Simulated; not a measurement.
HfIr₃: do energies and stresses tell the same story?

Computed with an electronic-structure code, DFT PBE, scalar-relativistic, plane waves, PAW.

Settings: cutoff 420 eV, Γ-centred mesh 10×10×10 on the computed 4-atom cell, Gaussian smearing of 0.10 eV; no spin polarisation.

Relaxed cell: Pm-3m, a = 3.968 Å, b = 3.968 Å, c = 3.968 Å, α = 90.00°, β = 90.00°, γ = 90.00°, 4 atoms in the primitive cell. Whether it is the stable form of this composition wasn't checked.

Energies at zero smearing and pressures from the stress tensor, at volumes with shape and atoms relaxed:
```
V (Å³/atom) E − E(first) (meV/atom) P (GPa)
     13.743                     0.00    48.03
     14.211                  -117.38    32.74
     14.680                  -193.73    19.89
     15.148                  -235.58     9.09
     15.616                  -248.41     0.00
     16.085                  -236.83    -7.64
     16.553                  -204.76   -14.06
     17.178                  -135.71   -21.03
```

Problem. Check P = −dE/dV between neighbouring volumes, and get the bulk modulus from the pressures alone.

Solution. With 1 eV/Å³ = 160.2 GPa:
```tsv
middle V (Å³/atom)	−ΔE/ΔV (GPa)	mean P (GPa)
13.977	40.142	40.383
14.445	26.112	26.317
14.914	14.313	14.490
15.382	4.387	4.544
15.851	-3.960	-3.819
16.319	-10.970	-10.848
16.866	-17.711	-17.542
```

The two differ by 0.24 GPa at most. The mean of two end pressures misses the average over a step by about ΔV² P″/12, up to 0.22 GPa here; with that taken off 0.03 GPa remains. The stress is the derivative of the free energy, not of the energy at zero smearing, and with free energies 0.00 GPa remains. Around V = 15.616 Å³/atom, the two neighbours give B = −V ΔP/ΔV = 15.616 × 16.73 / 0.937 = 278.8 GPa, against B0 = 277.3 GPa from the Birch–Murnaghan fit of the energies.

Spin–orbit coupling is left out, which can shift energies with elements as heavy as these.

Wall time of the runs with 4 atoms in the input, where recorded: PBE single point (8 runs), 5.2 to 46 s each; PBE cell relaxation, 32 s. They ran on one thread of Intel Xeon Platinum 8488C (Sapphire Rapids). Launch command: `dft run input.yaml --threads 1 --pin off --max-ram 2560MiB --backend cpu --events-out ev --progress --plain --runs-dir out`. Each time covers all that its run computed. The hosts were shared, and the program was a development build.
